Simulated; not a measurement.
## Trial inputs on HCl

The reference input for the program (plane-wave DFT with PAW):

```yaml
crystal:
  lattice:
    - [3.02571635, -2.54576107, 0.0]
    - [3.02571635, 2.54576107, 0.0]
    - [0.0, 0.0, 5.20841896]
  atoms:
    - { symbol: H, position: [0.93807032, 0.06192968, 0.67318352] }
    - { symbol: H, position: [0.06192968, 0.93807032, 0.17318352] }
    - { symbol: Cl, position: [0.75798731, 0.24201269, 0.49681648] }
    - { symbol: Cl, position: [0.24201269, 0.75798731, 0.99681648] }
basis:
  ecutwfc: 420
kpoints:
  mp_grid: { grid: [4, 4, 4] }
hamiltonian:
  xc: pbe
scf:
  occupations: { method: gaussian, width: 0.1 }
output:
  forces: true
  stress: true
  eigenvalues: true
```

Command:

```bash
dft run input.yaml --threads 1 --pin off --max-ram 1331MiB --backend cpu --events-out ev --progress --plain --runs-dir out
```

The run converges in 6 SCF iterations on 21 irreducible k-points: pressure 1.27 GPa, largest force 0.397 eV/Å, gap on the sampled k-points 5.81 eV.

Settings here are deliberately varied, not converged. Each trial's input is given as a difference from the reference's; energies are extrapolated to zero smearing where there is one, and pressure is positive in compression.

Problem. Trial 1:

```diff
 basis:
-  ecutwfc: 420
+  ecutwfc: "21 Ha"
 kpoints:
-  mp_grid: { grid: [4, 4, 4] }
+  mp_grid: { grid: [2, 2, 2] }
```

What happens?

Solution. The run converges in 6 SCF iterations on 6 irreducible k-points: energy 21.6 meV per atom above the reference, pressure 1.82 GPa, largest force 0.369 eV/Å, gap on the sampled k-points 5.79 eV.

Problem. Trial 2 (volume scaled):

```diff
 crystal:
   lattice:
-    - [3.02571635, -2.54576107, 0.0]
-    - [3.02571635, 2.54576107, 0.0]
-    - [0.0, 0.0, 5.20841896]
+    - [3.392875442, -2.8546794267, 0.0]
+    - [3.392875442, 2.8546794267, 0.0]
+    - [0.0, 0.0, 5.8404406549]
 basis:
-  ecutwfc: 420
+  ecutwfc: 500
 kpoints:
-  mp_grid: { grid: [4, 4, 4] }
+  mp_grid: { grid: [2, 2, 2] }
 hamiltonian:
-  xc: pbe
+  xc: r2scan
 scf:
-  occupations: { method: gaussian, width: 0.1 }
+  occupations: { method: fixed }
+  n_extra_bands: 1
+  mixing: { algorithm: broyden }
+  max_iter: 80
+  convergence: { dr2_threshold: "1e-7 eV" }
```

What does the program give?

Solution. The run converges in 6 SCF iterations on 6 irreducible k-points: pressure -4.98 GPa, largest force 3.110 eV/Å, gap on the sampled k-points 5.51 eV. It warns that the SCF threshold is loose for the stress.

Wall-clock times with 4 atoms in the input: PBE single point (2 runs), 1.7 to 3.6 s each; r2SCAN single point, 7.2 s. They ran on one thread (processor not recorded). Each time covers all that its run computed. The program was a development build.
